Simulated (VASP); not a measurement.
A run of VASP 6.6.1:

The input INCAR:

```
  PREC = Accurate
  ENCUT = 520
  EDIFF = 1E-8
  ISMEAR = -1
  SIGMA = 0.05
  LREAL = F
  LASPH = T
  NELM = 100
  ALGO = Fast
  ISIF = 2
  LWAVE = F
  LCHARG = F
  GGA = PE
  LEFG = T
  NBANDS = 36
```

The input KPOINTS:

```
Automatic mesh
0
Gamma
  7 7 7
```

Contents of POSCAR:

```
B6P
1.0
    2.9896833342      1.7260944778      3.9425515572
   -2.9896833342      1.7260944778      3.9425515572
    0.0000000000     -3.4521889556      3.9425515572
B P
12 2
Direct
    0.1840465000      0.7173267000      0.1840465000
    0.1840465000      0.1840465000      0.7173267000
    0.7173267000      0.1840465000      0.1840465000
    0.2826733000      0.8159535000      0.8159535000
    0.8159535000      0.2826733000      0.8159535000
    0.8159535000      0.8159535000      0.2826733000
    0.0128176500      0.3265596500      0.0128176500
    0.0128176500      0.0128176500      0.3265596500
    0.3265596500      0.0128176500      0.0128176500
    0.6734403500      0.9871823500      0.9871823500
    0.9871823500      0.6734403500      0.9871823500
    0.9871823500      0.9871823500      0.6734403500
    0.4052543200      0.4052543200      0.4052543200
    0.5947456800      0.5947456800      0.5947456800
```

Potentials or basis: VASP PAW PBE potentials, release 64 (B, P).

Run with:

```bash
$ cat potpaw_PBE.64/B/POTCAR potpaw_PBE.64/P/POTCAR > POTCAR
$ mpirun -np 1 vasp_std > vasp.out
```

Hardware: 1 thread of Intel(R) Xeon(R) 6975P-C (Granite Rapids), on a shared host.

Task: How long does it take, and how much memory?

Result: It took 2 min on 1 thread of Intel(R) Xeon(R) 6975P-C (Granite Rapids), on a shared host, peak memory 0.31 GiB. Counts: scf iterations 20, k points 44.
